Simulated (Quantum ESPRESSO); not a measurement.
ScS: relaxation of cell and atoms with PBE

ScS:

```
Sc S
1.0
     0.00000    2.58300    2.58300
     2.58300    0.00000    2.58300
     2.58300    2.58300    0.00000
Sc S
1 1
Direct
  0.50000 0.50000 0.50000
  0.00000 0.00000 0.00000
```

```
Program             : Quantum ESPRESSO 7.5
Task                : relaxation of cell and atoms
Functional          : PBE
Potentials or basis : SSSP 1.3 efficiency PBE
Cutoff              : 939 eV
Density cutoff      : 6884 eV
k mesh              : 9 × 9 × 9
Occupations         : fermi-dirac, width 0.05 eV
Spin                : no spin polarisation
Target pressure     : 2 GPa
Mixing beta         : 0.5
Most SCF iterations : 120
SCF threshold       : 4e-10 Ry
Most ionic steps    : 40
Forc conv thr       : 0.0004 Ry/bohr
Etot conv thr       : 1e-05 Ry
Ion dynamics        : bfgs
Cell dynamics       : bfgs
Press conv thr      : 0.3 kbar
```

The relaxed volume is 17.43 Å³/atom, the relaxed cell is a = 3.667 Å, b = 3.667 Å, c = 3.667 Å, α = 60.00°, β = 60.00°, γ = 60.00° and the space group after relaxing (to 0.05 Å) is Fm-3m (No. 225). The energy change on relaxing (the enthalpy is what falls) is -3.2 meV/atom, the ionic steps are 4 and the pressure after relaxing is 2.0 GPa. The band gap on the k mesh is none (metal or under the smearing width).

The path:
```tsv
step	energy change (eV)	largest force (eV/Å)	pressure (GPa)	volume (Å³)
1	0.0000	0.0000	3.24	34.47
2	-0.0039	0.0000	2.53	34.69
3	-0.0063	0.0000	2.02	34.85
4	-0.0063	0.0000	2.00	34.86
```

Final structure:
```
Sc S
1.0
     0.00000    2.59266    2.59266
     2.59266    0.00000    2.59266
     2.59266    2.59266    0.00000
Sc S
1 1
Direct
  0.50000 0.50000 0.50000
  0.00000 0.00000 0.00000
```

Levels at points of the mesh, in eV from the Fermi level:
| k point | band 5 | band 6 | band 7 | band 8 | band 9 | band 10 | band 11 | band 12 | band 13 | band 14 |
| --- | --- | --- | --- | --- | --- | --- | --- | --- | --- | --- |
| (0.00, 0.00, 0.00) | -15.56 | -3.00 | -3.00 | -3.00 | -0.31 | -0.31 | -0.31 | 0.18 | 0.18 | 2.57 |

Wall time 110 s on 1 thread of Arm Neoverse V1, on a shared host, peak memory 0.21 GiB.

PBE usually gives volumes a little too large and moduli too small. Zero-point motion and thermal expansion aren't in these numbers.
